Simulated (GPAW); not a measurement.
Crystal: SnS2 (Berndtite-2T).

```
Sn S
1.0
     3.63900    0.00000    0.00000
    -1.81950    3.15147    0.00000
     0.00000    0.00000    5.86800
Sn S
1 2
Direct
  0.00000 0.00000 0.00000
  0.66667 0.33333 0.75000
  0.33333 0.66667 0.25000
```

Base run:

```yaml
Program: GPAW 26.7.0
Functional: PBE
Potentials_or_basis: GPAW PAW data sets (gpaw-data 1.2.1)
Cutoff: 510 eV
Basis: pw
k_mesh: 5 × 5 × 3
Occupations: fermi-dirac, width 0.01 eV
Spin: no spin polarisation
```

Its results: band gap on the k mesh 1.47 eV, indirect (least direct gap 1.98 eV); largest force 0.192 eV/Å.

Question: The run is repeated on the same cell with these changes: functional from PBE to vdW-DF-cx; k mesh from 5 × 5 × 3 to 4 × 4 × 3. What comes out?

Answer: Band gap on the k mesh 1.39 eV, indirect (least direct gap 1.94 eV); largest force 0.267 eV/Å.

Several settings changed at once, so the effect can't be laid on one alone.

Caveats: some runs use coarse meshes; spin-orbit coupling is left out, which moves the levels of the heavy elements; an odd mesh through Γ misses points on the zone boundary, where band edges often lie; the cutoff is short for stress and forces, so pressures can be off by a GPa or more (some runs); the PAW data sets were made with another functional, which shifts forces and pressure a little (some runs).

Run times: of two timed runs behind this (inputs of 3 atoms), the shorter took 5 s of wall time and the longer 8.7 s, on one thread of AMD EPYC 9R45 (Zen 5) or Arm Neoverse V1. The hosts were shared with other jobs, which can slow a run.
